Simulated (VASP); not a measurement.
Here is a VASP 6.6.1 calculation.

INCAR

```
ALGO     = Normal         # electronic algorithm
EDIFF    = 1E-6           # SCF threshold, eV
ENCUT    = 520            # plane-wave cutoff, eV
GGA      = PE             # functional
ISIF     = 2              # what is computed and relaxed
ISMEAR   = -1             # smearing method
ISPIN    = 2              # spin polarisation
LASPH    = True           # aspherical terms in the spheres
LCHARG   = False          # write CHGCAR
LMAXMIX  = 6              # l up to which the mixer works
LORBIT   = 11             # projections on sites
LREAL    = False          # projectors in reciprocal space
LWAVE    = False          # write WAVECAR
MAGMOM   = 2 0            # initial moments
NBANDS   = 25             # bands
NELM     = 150            # most SCF steps
PREC     = Accurate       # precision mode
SIGMA    = 0.05           # smearing width, eV
```

File KPOINTS:

```
k-points
0
Gamma
  8 8 8
```

File POSCAR:

```
TmN
1.0
    0.0000000000      2.4045000000      2.4045000000
    2.4045000000      0.0000000000      2.4045000000
    2.4045000000      2.4045000000      0.0000000000
Tm N
1 1
Direct
    0.0000000000      0.0000000000      0.0000000000
    0.5000000000      0.5000000000      0.5000000000
```

Potentials or basis: VASP PAW PBE potentials, release 64 (Tm, N).

Launch:

```bash
$ cat potpaw_PBE.64/Tm/POTCAR potpaw_PBE.64/N/POTCAR > POTCAR
$ mpirun -np 1 vasp_std > vasp.out
```

Task: What does it give for the net moment?

Result: 1.89 μB per cell.

Task: What does it give for the site moments?

Result: Tm +1.71; N +0.11 μB.

Task: What does it give for the pressure?

Result: 1.7 GPa.

Caveat: the magnetic or orbital state may not be the lowest. The state reached can hang on the start; a lower one may exist.

Time and hardware: the PBE single point behind this (2 atoms in its input) took 1.7 min of wall time on one MPI rank of Intel Xeon Platinum 8488C (Sapphire Rapids). The host was shared, so the time is rough.
